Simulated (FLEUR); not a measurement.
## NaF (Villiaumite): equation of state with LDA

The system is NaF (Villiaumite).

```
CELL_PARAMETERS angstrom
0.00000 2.32000 2.32000
2.32000 0.00000 2.32000
2.32000 2.32000 0.00000
ATOMIC_POSITIONS crystal
Na 0.00000 0.00000 0.00000
F 0.50000 0.50000 0.50000
```

```json
{
 "Program": "FLEUR MaX-R8.1 (later development tree)",
 "Task": "equation of state",
 "Functional": "LDA",
 "Potentials or basis": "all-electron",
 "Basis": "FLAPW",
 "Kmax": "4.64 1/bohr",
 "k mesh": "10 × 10 × 10",
 "Occupations": "fermi-dirac, width 0.05 eV",
 "Spin": "no spin polarisation",
 "Gmax": "14.4 1/bohr",
 "Muffin-tin radii": "Na 2.11, F 1.83 bohr",
 "lmax": "Na 9, F 8",
 "lnonsphr": "Na 9, F 8",
 "Local orbitals a species": "Na 5, F 3"
}
```

* Equilibrium volume: 11.40 Å³/atom (rough: see the caveat)
* Bulk modulus: 60 GPa (rough)

Energy against volume, from the lowest point:
| volume (Å³/atom) | energy (meV/atom) |
| --- | --- |
| 11.738 | 0.00 |
| 11.988 | 3.41 |
| 12.487 | 14.74 |
| 12.987 | 30.93 |
| 13.236 | 40.53 |

Caveat: the minimum lies near or beyond the end of the volumes run.
